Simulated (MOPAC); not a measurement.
# PM7 on CdS (Greenockite): a test of settings, part 2 of 2

Aim: start from a run with usual settings and see what each changed setting does to the results.

MOPAC 23.2.5. Earlier steps stand in the parts before.

## Step 7: Change: CHARGE = 2

run.mop

```
PM7 1SCF CHARGE=2 GRADIENTS AUX(PRECISION=6) THREADS=1
crystal as a cluster of 3x3x2 conventional cells

Cd -0.000000 1 2.404445 1 13.525421 1
Cd 2.082311 1 1.202223 1 3.376458 1
S -0.000000 1 2.404445 1 2.543771 1
S 2.082311 1 1.202223 1 5.926758 1
Cd -0.000000 1 2.404445 1 6.759446 1
Cd 2.082311 1 1.202223 1 10.142433 1
S -0.000000 1 2.404445 1 9.309746 1
S 2.082311 1 1.202223 1 12.692734 1
Cd -2.082311 1 6.011113 1 13.525421 1
Cd -0.000000 1 4.808890 1 3.376458 1
S -2.082311 1 6.011113 1 2.543771 1
S -0.000000 1 4.808890 1 5.926758 1
Cd -2.082311 1 6.011113 1 6.759446 1
Cd -0.000000 1 4.808890 1 10.142433 1
S -2.082311 1 6.011113 1 9.309746 1
S -0.000000 1 4.808890 1 12.692734 1
Cd -4.164621 1 9.617781 1 13.525421 1
Cd -2.082311 1 8.415558 1 3.376458 1
S -4.164621 1 9.617781 1 2.543771 1
S -2.082311 1 8.415558 1 5.926758 1
Cd -4.164621 1 9.617781 1 6.759446 1
Cd -2.082311 1 8.415558 1 10.142433 1
S -4.164621 1 9.617781 1 9.309746 1
S -2.082311 1 8.415558 1 12.692734 1
Cd 4.164621 1 2.404445 1 13.525421 1
Cd 6.246932 1 1.202223 1 3.376458 1
S 4.164621 1 2.404445 1 2.543771 1
S 6.246932 1 1.202223 1 5.926758 1
Cd 4.164621 1 2.404445 1 6.759446 1
Cd 6.246932 1 1.202223 1 10.142433 1
S 4.164621 1 2.404445 1 9.309746 1
S 6.246932 1 1.202223 1 12.692734 1
Cd 2.082311 1 6.011113 1 13.525421 1
Cd 4.164621 1 4.808890 1 3.376458 1
S 2.082311 1 6.011113 1 2.543771 1
S 4.164621 1 4.808890 1 5.926758 1
Cd 2.082311 1 6.011113 1 6.759446 1
Cd 4.164621 1 4.808890 1 10.142433 1
S 2.082311 1 6.011113 1 9.309746 1
S 4.164621 1 4.808890 1 12.692734 1
Cd -0.000000 1 9.617781 1 13.525421 1
Cd 2.082311 1 8.415558 1 3.376458 1
S -0.000000 1 9.617781 1 2.543771 1
S 2.082311 1 8.415558 1 5.926758 1
Cd -0.000000 1 9.617781 1 6.759446 1
Cd 2.082311 1 8.415558 1 10.142433 1
S -0.000000 1 9.617781 1 9.309746 1
S 2.082311 1 8.415558 1 12.692734 1
Cd 8.329242 1 2.404445 1 13.525421 1
Cd 10.411553 1 1.202223 1 3.376458 1
S 8.329242 1 2.404445 1 2.543771 1
S 10.411553 1 1.202223 1 5.926758 1
Cd 8.329242 1 2.404445 1 6.759446 1
Cd 10.411553 1 1.202223 1 10.142433 1
S 8.329242 1 2.404445 1 9.309746 1
S 10.411553 1 1.202223 1 12.692734 1
Cd 6.246932 1 6.011113 1 13.525421 1
Cd 8.329242 1 4.808890 1 3.376458 1
S 6.246932 1 6.011113 1 2.543771 1
S 8.329242 1 4.808890 1 5.926758 1
Cd 6.246932 1 6.011113 1 6.759446 1
Cd 8.329242 1 4.808890 1 10.142433 1
S 6.246932 1 6.011113 1 9.309746 1
S 8.329242 1 4.808890 1 12.692734 1
Cd 4.164621 1 9.617781 1 13.525421 1
Cd 6.246932 1 8.415558 1 3.376458 1
S 4.164621 1 9.617781 1 2.543771 1
S 6.246932 1 8.415558 1 5.926758 1
Cd 4.164621 1 9.617781 1 6.759446 1
Cd 6.246932 1 8.415558 1 10.142433 1
S 4.164621 1 9.617781 1 9.309746 1
S 6.246932 1 8.415558 1 12.692734 1
Tv 12.493864 1 0.000000 1 0.000000 1
Tv -6.246932 1 10.820003 1 0.000000 1
Tv 0.000000 1 0.000000 1 13.531951 1
```

Launch:

```
mopac run.mop
```

What it wrote:

```text
[... start of the log left out ...]
                              PM7 CALCULATION RESULTS

 *******************************************************************************
 *  PM7        - The PM7 Hamiltonian to be used
 *
 *
 *
 *                 CHARGE ON SYSTEM = +2
 *
 *
 *

          INFINITE SYSTEMS MUST HAVE A ZERO CHARGE ON THE UNIT CELL

          Unit cell has a charge. Correct fault and re-submit
 *
 *  Errors detected in keywords.  Job stopped here to avoid wasting time.
 *
 *******************************************************************************

 ******************************************************************************
 *                                                                            *
 *     Error and normal termination messages reported in this calculation     *
 *                                                                            *
 * Unit cell has a charge. Correct fault and re-submit                        *
 * JOB ENDED NORMALLY                                                         *
 *                                                                            *
 ******************************************************************************

 TOTAL JOB TIME:             0.00 SECONDS

 == MOPAC DONE ==
```

Wall time 0.05 s (1 thread of Arm Neoverse V1, shared host); peak memory 0.014 GiB.

The program refused the job: «Unit cell has a charge. Correct fault and re-submit».

## Step 8: Change: cluster = 1x1x1

run.mop

```
PM7 1SCF GRADIENTS AUX(PRECISION=6) THREADS=1
crystal as a cluster of 1x1x1 conventional cells

Cd 0.000000 1 2.404445 1 6.759446 1
Cd 2.082311 1 1.202223 1 3.376458 1
S 0.000000 1 2.404445 1 2.543771 1
S 2.082311 1 1.202223 1 5.926758 1
Tv 4.164621 1 0.000000 1 0.000000 1
Tv -2.082311 1 3.606668 1 0.000000 1
Tv 0.000000 1 0.000000 1 6.765975 1
```

Launch:

```
mopac run.mop
```

What it wrote:

```text
[... start of the log left out ...]
     2        Cd          2.0823      1.2022      3.3765
     3         S          0.0000      2.4044      2.5438
     4         S          2.0823      1.2022      5.9268

 General Reference for PM7:
 "Optimization of Parameters for Semiempirical Methods VI: More Modifications to the
 NDDO Approximations and Re-optimization of Parameters", J. J. P. Stewart, J. Mol. Mod., 1:32, 19 (2013)

           Empirical Formula: Cd2 S2  =     4 atoms

          Translation vector length 1:    4.165 Angstroms
          Translation vector length 2:    4.165 Angstroms
          Translation vector length 3:    6.766 Angstroms

          Distance between faces 2 and 3 is unreasonably small: 3.607 Angstroms, min: 4.000
          Distance between faces 1 and 3 is unreasonably small: 3.607 Angstroms, min: 4.000

          One or more translation vectors are unreasonably small
          To over-ride this safety check, add keyword 'GEO-OK'

 ******************************************************************************
 *                                                                            *
 *     Error and normal termination messages reported in this calculation     *
 *                                                                            *
 * One or more translation vectors are unreasonably small                     *
 * JOB ENDED NORMALLY                                                         *
 *                                                                            *
 ******************************************************************************

 TOTAL JOB TIME:             0.00 SECONDS

 == MOPAC DONE ==
```

It took 0.05 s on 1 thread of Arm Neoverse V1, shared host; peak memory 0.014 GiB.

The program refused the job.

## Step 9: What moved

The summary covers parts 1 to 2.

| change | ends | gap (eV) | energy (meV/atom) | pressure (GPa) | time |
| --- | --- | --- | --- | --- | --- |
| none | converged | 6.61 | 0 | – | 11 s |
| method = MNDO | refused | – | – | – | 0.05 s |
| CUTOFP = 40 | converged | 0.00 | +0.4 | – | 12 s |
| method = AM1 | refused | – | – | – | 0.05 s |
| CUTOFP = 10 | converged | +0.06 | -6.2 | – | 7.1 s |
| CHARGE = 2 | refused | – | – | – | 0.05 s |
| cluster = 1x1x1 | refused | – | – | – | 0.05 s |

The first row holds values, the others changes from it. Keys are the program's: temperature in eV (tblite) or K (CP2K), cutoffs in Ry, CUTOFP in Å. Among the numerical settings, CUTOFP = 10 moves the energy most (-6.2 meV/atom). 4 of the 6 changes gave no result. The changed runs test settings; they are no properties of the crystal.
